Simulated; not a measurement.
# What DFT gives for YCI

```
CELL_PARAMETERS angstrom
0.00000 3.87159 0.00000
3.59219 -1.93580 0.00000
0.54207 0.00000 -10.41296
ATOMIC_POSITIONS crystal
Y 0.14700 0.29400 0.86400
Y 0.85300 0.70600 0.13600
C 0.42366 0.84732 0.96940
C 0.57634 0.15268 0.03060
I 0.17070 0.34140 0.33240
I 0.82930 0.65860 0.66760
```

Single point with r2SCAN, spin-orbit coupling. Cutoff 500 eV, PAW datasets, 5×5×2 Γ-centred k mesh, cold filling (width 0.0108 eV).

The state carries no moments; the state need not be the lowest.

What does the stress say?

The pressure is 2.4 GPa (compression positive), so with the atoms held at these fractions the cell would first expand; the forces are large, so a full relaxation may end otherwise. The principal stresses 1.1, 1.3, 4.9 GPa differ, so its shape would change too.

Metal or insulator?

It is a metal, with about 0.76 states/eV a cell as the mean within 0.25 eV of the Fermi level, mostly Y d (60 %) and C p (31 %).

Which atom feels the largest force, and which way?

The largest is on C3 (and as large on other atoms): 1.17 eV/Å, components (-0.93, 0.00, 0.70). It makes 172° with the line to a nearest neighbour, C4 at 1.30 Å, pointing away from it.

Origin: a database entry at a rescaled volume. Caveats: the k mesh is coarse if the cell is a metal.

Time and hardware: the run behind this (6 atoms in its input) took 3.1 min on 2 threads (processor not recorded). The program was a development build.
